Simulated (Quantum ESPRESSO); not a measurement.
Runs of Quantum ESPRESSO 7.5 on TiAs. Symmetry: P6_3/mmc, No. 194, hexagonal system. Conventional cell: a = 3.680 Å, b = 3.680 Å, c = 6.024 Å, α = 90.00°, β = 90.00°, γ = 120.00°. As (site symmetry -6m2) has 6 Ti at 2.60 Å as nearest neighbours. Ti (site symmetry -3m) is surrounded by 6 As at 2.60 Å. The cell is a database's computed one.

| level | ASE optimiser | dispersion computed by | rVV10 parameter b | gap on the mesh (eV) | pressure (GPa) | relaxed volume (Å³/atom) |
| --- | --- | --- | --- | --- | --- | --- |
| PBEsol | LBFGS | - | - | none | -0.1 | 17.14 |
| PBEsol+D3(BJ) | BFGS | - | - | none | 0.0 | (a) |
| PBEsol+D4 | BFGS | dftd4 4.3.1 through ASE | - | none | -0.1 | 16.88 |
| PBEsol+rVV10 | BFGS | - | 6.3 | none | 0.0 | 16.77 |
| PBEsol+D3 | BFGS | - | - | none | 0.0 | 16.77 |

Alike in all rows: task relaxation of cell and atoms; potentials or basis GBRV 1.5 PBEsol; no spin polarisation; cell relaxed; k mesh 8 × 8 × 5; cutoff (eV) 612; smearing fermi-dirac 0.05 eV.

Q: Fill in the values left out.

A: (a) 16.56.

Caveats: pairwise dispersion overbinds metals, which lowers pressure and volume (some runs); rVV10's parameter b was fitted to another functional (some runs).

A k mesh can miss the band edges, and the runs leave out spin-orbit coupling on As.

A gap of «none» marks a metal or a gap under the smearing width.

Runs at the PBE level aren't shown here.

Time and hardware: 5 timed runs behind this (inputs of 4 atoms) needed 3.5 to 4.7 min of wall time each (median 4.4 min), on 2 MPI ranks of Arm Neoverse V1. Of these: PBEsol cell relaxation, 3.5 min; PBEsol+D4 cell relaxation, 4 min; PBEsol+D3(BJ) cell relaxation, 4.4 min; PBEsol+D3 cell relaxation, 4.4 min. The times give a sense of scale, and aren't a controlled comparison. The hosts were shared with other jobs.
